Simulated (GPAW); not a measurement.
The system is MgB2.

```
Mg B
1.0
     3.08500    0.00000    0.00000
    -1.54250    2.67169    0.00000
     0.00000    0.00000    3.52300
Mg B
1 2
Direct
  0.00000 0.00000 0.00000
  0.66667 0.33333 0.50000
  0.33333 0.66667 0.50000
```

| Property | Result |
| --- | --- |
| Program | GPAW 26.7.0 |
| Task | relaxation of cell and atoms |
| Functional | PBEsol |
| Dispersion | D4 |
| Potentials or basis | PAW data sets generated in the run's folder for this functional |
| Cutoff | 800 eV |
| Basis | pw |
| k mesh | 7 × 7 × 6 |
| Occupations | fermi-dirac, width 0.05 eV |
| Spin | no spin polarisation |

At the start: pressure -5.5 GPa; volume 9.68 Å³/atom.

How do energy, volume and symmetry change on relaxing?

Over 7 steps the energy falls by 5.8 meV/atom and the volume is 9.34 Å³/atom (-3.5 %); space group P6/mmm (No. 191, to 0.05 Å).

Step by step:
| step | energy change (eV) | largest force (eV/Å) | pressure (GPa) | volume (Å³) |
| --- | --- | --- | --- | --- |
| 1 | 0.0000 | 0.0000 | -5.50 | 29.04 |
| 2 | -0.0044 | 0.0000 | -4.80 | 28.90 |
| 3 | -0.0170 | 0.0000 | 0.06 | 28.01 |
| 4 | -0.0171 | 0.0000 | -0.08 | 28.03 |
| 5 | -0.0172 | 0.0000 | -0.25 | 28.05 |
| 6 | -0.0173 | 0.0000 | -0.25 | 28.04 |
| 7 | -0.0173 | 0.0000 | -0.11 | 28.01 |

Final structure:
```
CELL_PARAMETERS angstrom
3.04923 0.00000 0.00000
-1.52461 2.64071 0.00000
0.00000 0.00000 3.47819
ATOMIC_POSITIONS crystal
Mg 0.00000 0.00000 0.00000
B 0.66667 0.33333 0.50000
B 0.33333 0.66667 0.50000
```

Caveat: the real-space grid changes only in steps as the cell moves; pairwise dispersion overbinds metals, which lowers pressure and volume.

Cost: the PBEsol+D4 cell relaxation behind this (3 atoms in its input) needed 76 s of wall time on one thread of Intel Xeon 6975P-C (Granite Rapids). The host was shared with other jobs.
